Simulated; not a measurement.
**MnNi3 (Pm-3m): majority and minority states**

Geometry: a structure as deposited in COD; nothing is relaxed.

Functional, mesh and filling: PBE, 8×8×8 k mesh, Fermi–Dirac smearing of 0.03 eV. LAPW is all-electron LAPW. Site moments are integrated in spheres about the atoms.

The input and its command:

```yaml
crystal:
  lattice:
    - [3.593, 0.0, 0.0]
    - [0.0, 3.593, 0.0]
    - [0.0, 0.0, 3.593]
  atoms:
    - { symbol: Mn, position: [0.0, 0.0, 0.0], spin: 3.3 }
    - { symbol: Ni, position: [0.0, 0.5, 0.5], spin: 0.6 }
    - { symbol: Ni, position: [0.5, 0.0, 0.5], spin: 0.6 }
    - { symbol: Ni, position: [0.5, 0.5, 0.0], spin: 0.6 }
magnetization:
  spin_polarized: true
kpoints:
  mp_grid: { grid: [8, 8, 8] }
scf:
  occupations: { method: fermi_dirac, width: 0.03 }
  lower_state_search: "off"
hamiltonian:
  xc: pbe
  pseudopotentials: { kind: all_electron, lapw: { basis_error: 0.001 } }
output:
  forces: true
  stress: true
  eigenvalues: false
  populations: true
  dos: { projected: true, de: 0.1, e_range: [-8, 5] }
```

Command: `dft run input.yaml --threads 2 --pin off --max-ram 6144MiB --backend cpu --events-out ev --progress --plain --runs-dir out`

Density of states, smoothed by a Gaussian of 0.15 eV:

```
E − E_F (eV)  majority (states/eV/cell)  minority (states/eV/cell)
       -7.00                       0.21                       0.19
       -6.70                       0.24                       0.22
       -6.40                       0.27                       0.26
       -6.10                       0.32                       0.30
       -5.80                       0.38                       0.33
       -5.50                       0.46                       0.34
       -5.20                       0.58                       0.38
       -4.90                       0.87                       0.45
       -4.60                       1.67                       0.56
       -4.30                       1.97                       0.78
       -4.00                       2.43                       1.26
       -3.70                       3.62                       1.65
       -3.40                       3.83                       2.00
       -3.10                       3.38                       2.77
       -2.80                       3.88                       3.38
       -2.50                       5.13                       3.61
       -2.20                       6.23                       3.45
       -1.90                       5.24                       4.31
       -1.60                       4.88                       4.74
       -1.30                       5.01                       5.15
       -1.00                       5.33                       5.68
       -0.70                       5.89                       5.67
       -0.40                       4.88                       3.72
       -0.10                       2.67                       2.07
        0.20                       1.17                       2.13
        0.50                       0.85                       0.64
        0.80                       0.66                       0.31
        1.10                       0.45                       2.40
        1.40                       0.40                       5.76
        1.70                       0.48                       3.50
        2.00                       0.55                       1.73
        2.30                       0.58                       1.86
        2.60                       0.61                       1.02
        2.90                       0.60                       0.48
        3.20                       0.54                       0.44
        3.50                       0.48                       0.77
        3.80                       0.45                       0.94
        4.10                       0.43                       0.81
        4.40                       0.41                       0.63
```

What spin moment does the cell carry?

5.04 μB. Site moments (μB): Mn1 3.34, Ni2 0.59, Ni3 0.59, Ni4 0.59.

Löwdin populations of d and f shells (filled inner shells left out):

```
 shell    up  down
Mn1 3d  4.63  1.14
Ni2 3d  4.72  4.11
Ni3 3d  4.72  4.11
Ni4 3d  4.72  4.11
```

The runs typed with the search for lower states off end where their start leads. None of this fixes the real material's magnetic order: only patterns that fit the cell were computed, at zero temperature, with a functional that can overstate moments.

The run behind this (4 atoms in its input) took 27 s of wall time on 2 threads of Intel Xeon Platinum 8488C (Sapphire Rapids), with a peak memory of 0.74 GiB. The host was shared with other jobs. The program was a development build.
